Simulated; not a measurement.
# SnSeS: band structure with r2SCAN

The system is SnSeS.

```xyz
3
Lattice="3.7602 0.0000 0.0000 -1.8801 3.2564 0.0000 0.0000 0.0000 6.3640" Properties=species:S:1:pos:R:3 pbc="T T T"
Sn    0.0000    2.1710    0.0487
Se    0.0000    0.0000    4.8221
S     1.8801    1.0855    1.4933
```

The cell comes from a database or a generator and needn't be the stable form of this composition.

| Item | Value |
| --- | --- |
| Program | unnamed code |
| Task | band structure |
| Functional | r2SCAN |
| Potentials or basis | built-in PAW |
| Cutoff | 500 eV (not typed: the program's choice for these potentials) |
| k mesh | 8 × 8 × 4 |
| Occupations | fermi-dirac, width 0.05 eV |
| Spin | no spin polarisation |
| Path | [["G", "M", "K", "G", "A", "L", "H", "A"], ["L", "M"], ["K", "H"]] |
| Points for each segment of the path | 14 |

The pressure is -0.1 GPa. The largest force is 0.017 eV/Å. The band gap on the k mesh is 1.29 eV, indirect (least direct gap 1.75 eV) and the band gap along the path is 1.28 eV, indirect (least direct gap 1.75 eV).

Forces in eV/Å, atoms in the order of the input:
```
Sn   0.000  0.000 -0.010
Se   0.000  0.000  0.017
S    0.000  0.000 -0.007
```

Stress tensor (GPa, compression positive):
```
-0.09  0.00  0.00
 0.00 -0.09  0.00
 0.00  0.00 -0.01
```

Levels at the corners of the path, in eV from the valence-band top:
| point | band 14 | band 15 | band 16 | band 17 | band 18 | band 19 | band 20 | band 21 | band 22 | band 23 |
| --- | --- | --- | --- | --- | --- | --- | --- | --- | --- | --- |
| Γ | -0.97 | -0.97 | -0.32 | -0.04 | -0.04 | 1.78 | 3.83 | 5.33 | 5.33 | 8.67 |
| M | -4.47 | -2.65 | -2.60 | -0.94 | -0.33 | 1.50 | 4.61 | 6.25 | 6.31 | 7.50 |
| K | -3.81 | -3.56 | -3.32 | -1.33 | -1.17 | 2.08 | 6.90 | 7.03 | 7.46 | 8.48 |
| Γ | -0.97 | -0.97 | -0.32 | -0.04 | -0.04 | 1.78 | 3.83 | 5.33 | 5.33 | 8.67 |
| A | -1.79 | -0.98 | -0.98 | 0.00 | 0.00 | 2.76 | 3.87 | 5.18 | 5.18 | 9.08 |
| L | -4.74 | -2.52 | -2.03 | -0.74 | -0.53 | 1.29 | 4.90 | 5.66 | 6.51 | 6.87 |
| H | -4.11 | -3.89 | -3.54 | -0.62 | -0.46 | 2.78 | 5.55 | 5.60 | 7.11 | 8.75 |
| A | -1.79 | -0.98 | -0.98 | 0.00 | 0.00 | 2.76 | 3.87 | 5.18 | 5.18 | 9.08 |
| L | -4.74 | -2.52 | -2.03 | -0.74 | -0.53 | 1.29 | 4.90 | 5.66 | 6.51 | 6.87 |
| M | -4.47 | -2.65 | -2.60 | -0.94 | -0.33 | 1.50 | 4.61 | 6.25 | 6.31 | 7.50 |
| K | -3.81 | -3.56 | -3.32 | -1.33 | -1.17 | 2.08 | 6.90 | 7.03 | 7.46 | 8.48 |
| H | -4.11 | -3.89 | -3.54 | -0.62 | -0.46 | 2.78 | 5.55 | 5.60 | 7.11 | 8.75 |

Run time: 44 s on 2 threads of Intel(R) Xeon(R) Processor @ 2.50GHz (Skylake/Cascade Lake), on a shared host, peak memory 0.58 GiB.

Caveat: spin-orbit coupling is left out, which moves the levels of the heavy elements; the PAW data sets come from PBE, with cores solved anew for the run's functional, which leaves a small shift of forces and pressure.
